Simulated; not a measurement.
CdTe:

```xyz
6
Lattice="4.6240 0.0000 0.0000 -2.3120 4.0045 0.0000 0.0000 0.0000 10.5001" Properties=species:S:1:pos:R:3 pbc="T T T"
Te    1.1499    1.9917    5.2500
Te   -1.1621    2.0128    1.7500
Te    2.3242    0.0000    8.7501
Cd    1.1419    1.9778    0.0000
Cd   -1.1701    2.0268    7.0000
Cd    2.3403    0.0000    3.5000
```

Measurements of this composition are mostly on another form, of space group No. 216.

- Program: an electronic-structure code
- Task: single point
- Functional: PBE
- Potentials or basis: built-in PAW
- Cutoff: 420 eV (not typed: the program's choice for these potentials)
- k mesh: 7 × 7 × 3
- Occupations: fermi-dirac, width 0.05 eV
- Spin: no spin polarisation

On this cell: pressure -0.2 GPa; largest force under 0.003 eV/Å; band gap on the k mesh none (metal or under the smearing width).

The same run follows on a disturbed copy (atoms moved at random, drawn with an rms of 0.05 Å):

```
CELL_PARAMETERS angstrom
4.62403 0.00000 0.00000
-2.31201 4.00452 0.00000
0.00000 0.00000 10.50007
ATOMIC_POSITIONS crystal
Te 0.49049 0.49809 0.50011
Te 0.01127 0.49835 0.16414
Te 0.50218 0.00704 0.83693
Cd 0.50259 0.49541 0.00066
Cd 0.00638 0.51007 0.66339
Cd 0.50085 0.00575 0.33395
```

**Question.** What changes?

**Answer.** The energy (extrapolated to zero smearing) moves by +4.6 meV/atom; pressure -0.1 GPa; largest force 0.338 eV/Å; band gap on the k mesh none (metal or under the smearing width).

Forces on the atoms (eV/Å):
```
Te   0.204  0.070 -0.058
Te  -0.181  0.020  0.227
Te   0.133 -0.118 -0.283
Cd   0.012  0.121 -0.031
Cd  -0.198 -0.051  0.270
Cd   0.030 -0.042 -0.125
```

Stress tensor (GPa, compression positive):
```
 0.14 -0.26 -0.36
-0.26 -0.31  0.26
-0.36  0.26 -0.14
```

Of two timed runs behind this (PBE single point; inputs of 6 atoms), the shorter needed 8.2 s of wall time and the longer 28 s, on 2 threads of Arm Neoverse V2. Launch command: `dft run input.yaml --threads 2 --pin off --max-ram 5120MiB --backend cpu --events-out ev --progress --plain --runs-dir out`. The hosts were shared with other jobs. The program was a development build.
